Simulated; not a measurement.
## Straining Sn2Ir

Level of theory: DFT PBEsol, scalar-relativistic, plane waves, PAW. Settings: 420 eV cutoff, 8×8×6 k-mesh, Gaussian smearing of 0.10 eV, no spin polarisation.

Starting point, cell and atoms relaxed:

```xyz
6
Lattice="3.1737 3.1737 0.0000 -3.1737 3.1737 0.0000 0.0000 0.0000 6.3475" Properties=species:S:1:pos:R:3 pbc="T T T"
Sn   -1.5869    1.5869    4.7606
Sn    1.5869    1.5869    4.7606
Sn    1.5869    1.5869    1.5869
Sn   -1.5869    1.5869    1.5869
Ir    0.0000    0.0000    0.0000
Ir    0.0000    3.1737    3.1737
```

Deformation: c alone is stretched, the rest of the cell is held and the atoms relax, all within the symmetry that the strain leaves. Energies are extrapolated to zero smearing.

Spin–orbit coupling is left out, which can shift energies with elements as heavy as these.

Q: Give the structure at +1.5 %.

A:
```xyz
6
Lattice="3.1737 3.1737 0.0000 -3.1737 3.1737 0.0000 0.0000 0.0000 6.4427" Properties=species:S:1:pos:R:3 pbc="T T T"
Sn   -1.5869    1.5869    4.8320
Sn    1.5869    1.5869    4.8320
Sn    1.5869    1.5869    1.6107
Sn   -1.5869    1.5869    1.6107
Ir    0.0000    0.0000    0.0000
Ir    0.0000    3.1737    3.2214
```
Space group I4/mmm (139), 2.6 meV/atom over the relaxed crystal.

Time and hardware: 7 of the runs behind this (PBEsol single point; inputs of 6 atoms) needed 25 to 58 s of wall time each (median 26 s), on one thread of Arm Neoverse N1 (where recorded). Some hosts were shared, so the times are rough. The program was a development build.
